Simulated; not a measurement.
# Ti2GeC (P6_3/mmc): a series of runs

Aim: see how the results for Ti2GeC move with the level of theory and the settings. Levels: LDA, PBE, PBEsol, RPBE. Tasks: relaxation of cell and atoms.

All numbers are computed with an electronic-structure code; they aren't measurements. Logs are shortened: lines on timing, memory, paths and dates and some standing lists are left out, and cuts for length are marked.

### 1 The structure

Symmetry: P6_3/mmc, No. 194, hexagonal system. Conventional cell: a = 3.087 Å, b = 3.087 Å, c = 12.916 Å, α = 90.00°, β = 90.00°, γ = 120.00°. Ge (site symmetry -6m2) has 6 Ti at 2.74 Å and 6 Ge at 3.09 Å as nearest neighbours. Ti (site symmetry 3m) is surrounded by 3 C at 2.12 Å. C (site symmetry -3m) is surrounded by 6 Ti at 2.12 Å.

The cell is a database's computed one.

### 2 Relaxation of cell and atoms, LDA

input.yaml reads:

```yaml
crystal:
  lattice:
    - [3.0872933698, 0.0, 0.0]
    - [-1.5436466849, 2.6736744872, 0.0]
    - [0.0, 0.0, 12.91561085]
  atoms:
    - { symbol: Ge, position: [0.3333333333, 0.6666666667, 0.75] }
    - { symbol: Ge, position: [0.6666666667, 0.3333333333, 0.25] }
    - { symbol: Ti, position: [0.6666666667, 0.3333333333, 0.91065908] }
    - { symbol: Ti, position: [0.3333333333, 0.6666666667, 0.08934092] }
    - { symbol: Ti, position: [0.3333333333, 0.6666666667, 0.41065908] }
    - { symbol: Ti, position: [0.6666666667, 0.3333333333, 0.58934092] }
    - { symbol: C, position: [0.0, 0.0, 0.0] }
    - { symbol: C, position: [0.0, 0.0, 0.5] }
hamiltonian:
  xc: lda
  pseudopotentials: { kind: paw }
kpoints:
  mp_grid: { grid: [10, 10, 2] }
scf:
  occupations: { method: fermi_dirac, width: 0.05 }
output:
  forces: true
  stress: true
  eigenvalues: true
relax:
  f_tol: 0.01
  max_steps: 40
  cell: { stress_tol: 0.05 }
```

Potentials or basis: built-in PAW.

Run with:

```bash
$ dft run input.yaml --threads 4 --pin off --max-ram 11264MiB --backend cpu --events-out ev --progress --plain --runs-dir out
```

Output:

```text
Warning: RAYON_NUM_THREADS=4 ignored (pool sized by the plan → 4); use --threads N
Engine: dft, aarch64-unknown-linux-gnu
Pseudopotentials: kind: paw
Pseudopotential: Ge, paw, valence charge 14, recommended cutoff 420 eV (normal), Ge.paw
Pseudopotential: Ti, paw, valence charge 12, recommended cutoff 420 eV (normal), Ti.paw
Pseudopotential: C, paw, valence charge 4, recommended cutoff 420 eV (normal), C.paw
Functional definition: SPW92
  exchange = slater_x
  correlation = pw_c
Crystal: 8 atoms, lattice volume = 106.611 Å³
Basis set: ecut = 420 eV, 2059 PW (Γ)
Bands: 51, of which v1, the nominal top of the filled ones, is band 42 counted from 1 (41 counted from 0)
Symmetry: 24 space group operations
Space group: P63/mmc (ITA 194), of the structure as read, at distance tolerance 4.7e-5 Å
k-points: 28 of 200
Non-local potential: Ge, projectors of the file, l = 0: 2, l = 1: 2, l = 2: 3, l = 3: 1
Non-local potential: Ti, projectors of the file, l = 0: 3, l = 1: 2, l = 2: 3, l = 3: 1
Non-local potential: C, projectors of the file, l = 0: 2, l = 1: 2, l = 2: 1
PAW form: soft (Blöchl's): semilocal exchange-correlation on the pseudo side does not see the compensation charge
PAW frozen core: Ge, regenerated for the run's functional, and the local potential with it (the file was generated under x = pbe(κ = 0.804, μ = 0.2195149727645171), c = pbe(β = 0.06672455060314922))
PAW frozen core: Ti, regenerated for the run's functional, and the local potential with it (the file was generated under x = pbe(κ = 0.804, μ = 0.2195149727645171), c = pbe(β = 0.06672455060314922))
PAW frozen core: C, regenerated for the run's functional, and the local potential with it (the file was generated under x = pbe(κ = 0.804, μ = 0.2195149727645171), c = pbe(β = 0.06672455060314922))
PAW one-centre angular grid: Ge, 590 points (default); XC on 64 Gauss nodes
PAW one-centre angular grid: Ti, 590 points (default); XC on 64 Gauss nodes
PAW one-centre angular grid: C, 110 points (default); XC on 64 Gauss nodes
Initial density: superposition of atomic densities (neutral atoms: chi_scale 0, normalization atom), corrected by the library's trained network
Initial wavefunctions: pseudopotential atomic-orbital guess
Functional: x = slater, c = lda
[... 115 lines left out ...]
  E_nonlocal   = 940.140548
  E_hartree    = 3042.672240
  E_xc         = -643.427582
  E_vxc        = -749.737811  (∫ρ·V_xc dr)
  E_paw        = -8058.822209  (= ΣΔE_a)
  E_vpaw       = -1330.223052  (= ΣTr[D̂ρ^β])
  E_aug_tail   = 0.001029  (compensation charges beyond the density's cutoff)
  E_ewald      = -8428.514318
  E_core_change = 5.246119  (= ΣΔE_core)
  E_smearing   = -0.027897  (= −TS)
  E_closure    = -0.000000  (closes the sum)
  Σ components = -18726.072458   (vs F -18726.072458, Δ=0.00e0)
--- Forces (eV/Å), atoms counted from 1 ---
  atom   1  Ge    -0.00000000    -0.00000000    -0.00000000
  atom   2  Ge    -0.00000000     0.00000000     0.00000000
  atom   3  Ti     0.00000000     0.00000000    -0.00004473
  atom   4  Ti    -0.00000000    -0.00000000     0.00004473
  atom   5  Ti    -0.00000000    -0.00000000    -0.00004473
  atom   6  Ti     0.00000000     0.00000000     0.00004473
  atom   7  C      0.00000000    -0.00000000    -0.00000000
  atom   8  C      0.00000000     0.00000000     0.00000000
  max |Σ_I F_I| component: 5.55e-17 eV/Å
--- Stress (GPa, compression-positive) ---
       -0.000306      -0.000000       0.000000
        0.000000      -0.000306      -0.000000
        0.000000      -0.000000      -0.000194
  P = ⅓ Tr σ = -0.0003 GPa (-0.003 kbar)
--- Band table (eV; the first three rows and the last of 28) ---
  k-point 0: bands = ["-41.5024", "-41.5020", "-41.4199", "-41.4195", "-18.3794", "-18.3679", "-17.9492", "-17.9367", "-17.8719", "-17.8719", "-17.8717", "-17.8717", "-17.8182", "-17.8182", "-17.8180", "-17.8180", "-9.9174", "-9.9174", "-9.9174", "-9.9174", "-9.7920", "-9.7919", "-9.7838", "-9.7838", "-9.7838", "-9.7838", "2.3913", "3.1090", "3.2746", "4.3591", "8.4825", "9.7194", "11.2947", "11.9443", "11.9443", "11.9848", "11.9848", "12.6774", "14.6129", "15.0540", "15.1448", "15.1448", "15.2033", "15.2033", "15.9397", "15.9397", "16.1931", "16.1931", "16.9445", "16.9445", "17.0384"]
  k-point 1: bands = ["-41.5022", "-41.5022", "-41.4197", "-41.4197", "-18.3737", "-18.3737", "-17.9429", "-17.9429", "-17.8718", "-17.8718", "-17.8718", "-17.8718", "-17.8181", "-17.8181", "-17.8181", "-17.8181", "-9.9174", "-9.9174", "-9.9174", "-9.9174", "-9.7919", "-9.7919", "-9.7838", "-9.7838", "-9.7838", "-9.7838", "2.6024", "2.6024", "3.9499", "3.9499", "9.0115", "9.0115", "11.9643", "11.9643", "11.9643", "11.9643", "12.0529", "12.0529", "14.8702", "14.8702", "15.1744", "15.1744", "15.1744", "15.1744", "16.0583", "16.0583", "16.0583", "16.0583", "16.9941", "16.9941", "16.9941"]
  k-point 2: bands = ["-41.4950", "-41.4947", "-41.4161", "-41.4157", "-18.3672", "-18.3566", "-17.9721", "-17.9625", "-17.8943", "-17.8916", "-17.8866", "-17.8865", "-17.8532", "-17.8525", "-17.8220", "-17.8219", "-9.9187", "-9.9186", "-9.9097", "-9.9097", "-9.7876", "-9.7875", "-9.7871", "-9.7870", "-9.7847", "-9.7847", "2.6041", "3.3093", "3.4187", "4.4436", "8.7234", "9.9143", "10.9238", "11.7060", "11.9833", "12.0187", "12.2013", "12.6573", "14.5752", "14.7797", "14.8837", "15.1487", "15.2664", "15.3438", "15.5015", "15.8070", "16.0801", "16.1350", "16.9820", "16.9984", "17.1309"]
  k-point 27: bands = ["-41.4014", "-41.4014", "-41.3908", "-41.3908", "-18.2779", "-18.2779", "-18.2355", "-18.2355", "-18.1974", "-18.1974", "-18.0532", "-18.0532", "-17.9714", "-17.9714", "-17.9472", "-17.9472", "-9.8920", "-9.8920", "-9.8690", "-9.8690", "-9.8147", "-9.8147", "-9.8064", "-9.8064", "-9.7373", "-9.7373", "4.8880", "4.8880", "7.5213", "7.5213", "10.1514", "10.1514", "10.6899", "10.6899", "10.9727", "10.9727", "11.7963", "11.7963", "12.1347", "12.1347", "12.4924", "12.4924", "14.6438", "14.6438", "15.6371", "15.6371", "16.8273", "16.8273", "17.1829", "17.1829", "17.3946"]
--- Relaxed structure (6 steps of the walk, 6 accepted, 2 SCFs on fresh bases) ---
  F+E_penalty+E_count = -18726.07245786 eV   max|allowed force component| = 4.473e-5 eV/Å   (the final SCF, on the basis selected at the relaxed cell)
  cell:  # Å, volume = 101.5277 Å³
    - [3.028609440614928, 8.359750816236122e-34, 1.6809179590709225e-18]
    - [-1.514304720307464, 2.6228527137139057, -8.404589795354616e-19]
    - [7.032076200607349e-18, -1.2240479408420402e-33, 12.781077659754354]
  atoms:
    - { symbol: Ge, position: [0.3333333333333333, 0.6666666666666666, 0.7499999999999998] }
    - { symbol: Ge, position: [0.6666666666666666, 0.3333333333333333, 0.24999999999999997] }
    - { symbol: Ti, position: [0.6666666666666666, 0.3333333333333333, 0.9107892330875288] }
    - { symbol: Ti, position: [0.3333333333333333, 0.6666666666666666, 0.08921076691247092] }
    - { symbol: Ti, position: [0.3333333333333333, 0.6666666666666666, 0.41078923308752896] }
    - { symbol: Ti, position: [0.6666666666666666, 0.3333333333333333, 0.5892107669124709] }
    - { symbol: C, position: [-2.7376048139758215e-34, -6.462576743872863e-34, -9.181494703798158e-22] }
    - { symbol: C, position: [0.0, -5.247018605915716e-34, 0.49999999999999994] }
```

It took 19 s on 4 threads of Arm Neoverse V2, shared host; peak memory 0.45 GiB.

Results:

```yaml
Free_energy: -18726.0725 eV
Relaxed_volume: 12.69 Å³/atom
Relaxed_cell: a = 3.029 Å, b = 3.029 Å, c = 12.781 Å, α = 90.00°, β = 90.00°, γ = 120.00°
Space_group_after_relaxing_to_0.05_Å: P6_3/mmc (No. 194)
Energy_gained_by_relaxing: 18.3 meV/atom
Ionic_steps: 8
Pressure_after_relaxing: 0.0 GPa
Band_gap_on_the_k_mesh: none (metal or under the smearing width)
```

Step by step:
```tsv
step	energy change (eV)	largest force (eV/Å)	volume (Å³)
1	0.0000	0.3970	106.61
2	-0.1290	0.3758	100.14
3	-0.1499	0.0032	101.62
4	-0.1505	0.0014	101.58
5	-0.1506	0.0001	101.56
6	-0.1465	0.0001	101.56
7	-0.1466	0.0000	101.53
8	-0.1466	0.0000	101.53
```

Final structure:
```xyz
8
Lattice="3.0286 0.0000 0.0000 -1.5143 2.6229 0.0000 0.0000 0.0000 12.7811" Properties=species:S:1:pos:R:3 pbc="T T T"
Ge    0.0000    1.7486    9.5858
Ge    1.5143    0.8743    3.1953
Ti    1.5143    0.8743   11.6409
Ti    0.0000    1.7486    1.1402
Ti    0.0000    1.7486    5.2503
Ti    1.5143    0.8743    7.5307
C     0.0000    0.0000    0.0000
C     0.0000    0.0000    6.3905
```

Caveat: the plane-wave basis is chosen anew once the cell has moved, so the energies of steps on either side of that aren't comparable; the PAW data sets come from PBE, with cores solved anew for the run's functional, which leaves a small shift of forces and pressure.

### 3 Relaxation of cell and atoms, PBE

Changes to input.yaml since step 2:

```diff
@@ -15,3 +15,3 @@
 hamiltonian:
-  xc: lda
+  xc: pbe
   pseudopotentials: { kind: paw }
```

Potentials or basis: built-in PAW.

Run with:

```bash
$ dft run input.yaml --threads 4 --pin off --max-ram 11264MiB --backend cpu --events-out ev --progress --plain --runs-dir out
```

It took 12 s on 4 threads of Arm Neoverse V2, shared host; peak memory 0.45 GiB.

It converged, with:

```yaml
Free_energy: -19097.1291 eV
Relaxed_volume: 13.45 Å³/atom
Relaxed_cell: a = 3.087 Å, b = 3.087 Å, c = 13.039 Å, α = 90.00°, β = 90.00°, γ = 120.00°
Space_group_after_relaxing_to_0.05_Å: P6_3/mmc (No. 194)
Energy_gained_by_relaxing: 1.5 meV/atom
Ionic_steps: 5
Pressure_after_relaxing: 0.0 GPa
Largest_force_after_relaxing: 0.005 eV/Å
Band_gap_on_the_k_mesh: none (metal or under the smearing width)
```

Forces in eV/Å, atoms in the order of the input:
```
Ge   0.000  0.000  0.000
Ge   0.000  0.000  0.000
Ti   0.000  0.000  0.005
Ti   0.000  0.000 -0.005
Ti   0.000  0.000  0.005
Ti   0.000  0.000 -0.005
C    0.000  0.000  0.000
C    0.000  0.000  0.000
```

The path:
```csv
step,energy change (eV),largest force (eV/Å),volume (Å³)
1,0.0000,0.1657,106.61
2,-0.0076,0.0563,108.18
3,-0.0109,0.0058,107.68
4,-0.0110,0.0052,107.62
5,-0.0117,0.0053,107.62
```

Final structure:
```
Ge Ti C
1.0
     3.08711    0.00000    0.00000
    -1.54355    2.67352    0.00000
     0.00000    0.00000   13.03911
Ge Ti C
2 4 2
Direct
  0.33333 0.66667 0.75000
  0.66667 0.33333 0.25000
  0.66667 0.33333 0.91158
  0.33333 0.66667 0.08842
  0.33333 0.66667 0.41158
  0.66667 0.33333 0.58842
  0.00000 0.00000 0.00000
  0.00000 0.00000 0.50000
```

Levels at points of the mesh, in eV from the Fermi level:
| k point | band 39 | band 40 | band 41 | band 42 | band 43 | band 44 | band 45 | band 46 |
| --- | --- | --- | --- | --- | --- | --- | --- | --- |
| (0.00, 0.00, 0.00) | 0.04 | 0.45 | 0.50 | 0.50 | 0.55 | 0.55 | 1.23 | 1.23 |
| (0.00, 0.00, -0.50) | 0.28 | 0.28 | 0.53 | 0.53 | 0.53 | 0.53 | 1.33 | 1.33 |
| (0.00, -0.50, 0.00) | -2.22 | -2.05 | -1.60 | -1.50 | 1.02 | 1.56 | 2.02 | 2.03 |
| (0.00, -0.50, -0.50) | -2.12 | -2.12 | -1.54 | -1.54 | 1.31 | 1.31 | 1.81 | 1.81 |

Caveat: the plane-wave basis is chosen anew once the cell has moved, so the energies of steps on either side of that aren't comparable.

### 4 Relaxation of cell and atoms, PBEsol

Changes to input.yaml since step 3:

```diff
@@ -15,3 +15,3 @@
 hamiltonian:
-  xc: pbe
+  xc: pbesol
   pseudopotentials: { kind: paw }
```

Run with:

```bash
$ dft run input.yaml --threads 4 --pin off --max-ram 11264MiB --backend cpu --events-out ev --progress --plain --runs-dir out
```

It took 12 s on 4 threads of Arm Neoverse V2, shared host; peak memory 0.43 GiB.

It converged, with:

```yaml
Free_energy: -18903.2395 eV
Relaxed_volume: 13.02 Å³/atom
Relaxed_cell: a = 3.053 Å, b = 3.053 Å, c = 12.905 Å, α = 90.00°, β = 90.00°, γ = 120.00°
Space_group_after_relaxing_to_0.05_Å: P6_3/mmc (No. 194)
Energy_gained_by_relaxing: 5.1 meV/atom
Ionic_steps: 5
Pressure_after_relaxing: 0.0 GPa
Band_gap_on_the_k_mesh: none (metal or under the smearing width)
```

The path:
```csv
step,energy change (eV),largest force (eV/Å),volume (Å³)
1,0.0000,0.2724,106.61
2,-0.0363,0.1961,103.54
3,-0.0426,0.0200,104.11
4,-0.0427,0.0007,104.14
5,-0.0411,0.0007,104.14
```

Final structure:
```yaml
crystal:
  lattice:
    - [3.05255, 0.00000, 0.00000]
    - [-1.52628, 2.64359, 0.00000]
    - [0.00000, 0.00000, 12.90494]
  atoms:
    - { symbol: Ge, position: [0.33333, 0.66667, 0.75000] }
    - { symbol: Ge, position: [0.66667, 0.33333, 0.25000] }
    - { symbol: Ti, position: [0.66667, 0.33333, 0.91108] }
    - { symbol: Ti, position: [0.33333, 0.66667, 0.08892] }
    - { symbol: Ti, position: [0.33333, 0.66667, 0.41108] }
    - { symbol: Ti, position: [0.66667, 0.33333, 0.58892] }
    - { symbol: C, position: [0.00000, 0.00000, 0.00000] }
    - { symbol: C, position: [0.00000, 0.00000, 0.50000] }
```

Levels at points of the mesh, in eV from the Fermi level:
```tsv
k point	band 39	band 40	band 41	band 42	band 43	band 44	band 45	band 46
(0.00, 0.00, 0.00)	0.00	0.44	0.54	0.54	0.59	0.59	1.31	1.31
(0.00, 0.00, -0.50)	0.26	0.26	0.56	0.56	0.56	0.56	1.42	1.42
(0.00, -0.50, 0.00)	-2.23	-2.06	-1.68	-1.57	1.06	1.65	2.14	2.14
(0.00, -0.50, -0.50)	-2.14	-2.14	-1.62	-1.62	1.38	1.38	1.92	1.92
```

Caveat: the plane-wave basis is chosen anew once the cell has moved, so the energies of steps on either side of that aren't comparable; the PAW data sets come from PBE, with cores solved anew for the run's functional, which leaves a small shift of forces and pressure.

[end of part 1 of 2]
